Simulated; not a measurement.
## How much do the gradients of KIO₃ depend on the method?

Cell: a computed structure from the Materials Project (it need not be an observed phase).

```cif
data_KIO3
_symmetry_space_group_name_H-M 'R3:H'
_symmetry_Int_Tables_number 146
_cell_length_a 12.5451
_cell_length_b 12.5451
_cell_length_c 15.4976
_cell_angle_alpha 90.000
_cell_angle_beta 90.000
_cell_angle_gamma 120.000
loop_
_atom_site_label
_atom_site_type_symbol
_atom_site_symmetry_multiplicity
_atom_site_Wyckoff_symbol
_atom_site_fract_x
_atom_site_fract_y
_atom_site_fract_z
K1 K 9 b 0.8438 0.1855 0.6478
K4 K 9 b 0.1758 0.8517 0.8146
K7 K 3 a 0.0000 0.0000 0.4812
K8 K 3 a 0.0000 0.0000 0.9814
I9 I 3 a 0.0000 0.0000 0.2279
I10 I 3 a 0.0000 0.0000 0.7267
I11 I 9 b 0.8247 0.1579 0.3967
I14 I 9 b 0.6654 0.8425 0.5626
O17 O 9 b 0.6668 0.0865 0.3592
O20 O 9 b 0.7473 0.0009 0.5258
O23 O 9 b 0.8949 0.2871 0.3221
O26 O 9 b 0.7282 0.7758 0.4881
O29 O 9 b 0.8735 0.0590 0.3456
O32 O 9 b 0.5173 0.7898 0.5112
O35 O 9 b 0.0393 0.1425 0.6712
O38 O 9 b 0.0370 0.1420 0.1726
```

One atom of each set is listed; the run and its k-mesh use a cell of 40 atoms with edges of 8.90, 8.90, 8.90 Å.

First run. All values are calculated (DFT, PBE, plane waves and PAW, scalar-relativistic, 420 eV cutoff, Γ-centred 3×3×3 k-points, Fermi–Dirac smearing 0.02 eV), not measured.

| site | V_zz (10²¹ V/m²) | η |
| --- | --- | --- |
| K1 | 1.81 | 0.45 |
| K4 | 1.78 | 0.37 |
| I9 | -49.8 | 0.00 |
| I10 | -49.8 | 0.00 |
| I11 | -50.3 | 0.02 |
| I14 | -50.3 | 0.02 |
| O17 | 13.64 | 0.04 |
| O20 | 13.61 | 0.05 |
| O23 | 13.13 | 0.09 |
| O26 | 13.12 | 0.09 |
| O29 | 13.46 | 0.08 |
| O32 | 13.41 | 0.07 |
| O35 | 13.28 | 0.05 |
| O38 | 13.33 | 0.05 |

Second run. The same atoms and settings, except that the functional is r2SCAN and the cutoff is 500 eV.

(1) What does the second run give?

Answers

(1) 

```
site   V_zz     η  change of V_zz
  K1   1.95  0.46           +0.14
  K4   1.92  0.38           +0.14
  I9  -53.1  0.00           -3.27
 I10  -53.1  0.00           -3.31
 I11  -53.6  0.02           -3.26
 I14  -53.6  0.02           -3.27
 O17  14.23  0.06           +0.59
 O20  14.20  0.06           +0.59
 O23  13.70  0.09           +0.57
 O26  13.69  0.10           +0.57
 O29  14.04  0.08           +0.58
 O32  13.98  0.07           +0.57
 O35  13.86  0.05           +0.58
 O38  13.91  0.05           +0.58
```

The largest change of V_zz is on I10, from -49.8 to -53.1. In per cent, |V_zz| changes by +8 on K, +6 to +7 on I, +4 on O (all sites that start above 0.5). The table leaves out 2 of the 16 sites, with |V_zz| up to 0.04; their tensors move by 0.01 at most along any direction. The statements above cover all sites.

Without spin–orbit coupling the gradients at and beside I can be off by some per cent, at some sites by more.
For the first run: The largest force is 0.9 eV/Å, so the atoms aren't at the calculated equilibrium and relaxing them would move these values.
For the second run: With these PAW files V_zz is typically within 2 to 3 % of all-electron values, but misses above 10 % occur on I.

Of two timed runs behind this (inputs of 40 atoms), the shorter took 3.9 min of wall time and the longer 8.7 min, on one thread of Arm Neoverse V2. Launch command: `dft run input.yaml --threads 1 --pin off --max-ram 3072MiB --backend cpu --events-out ev --progress --plain --runs-dir out`. The hosts were shared with other jobs. The program was a development build.
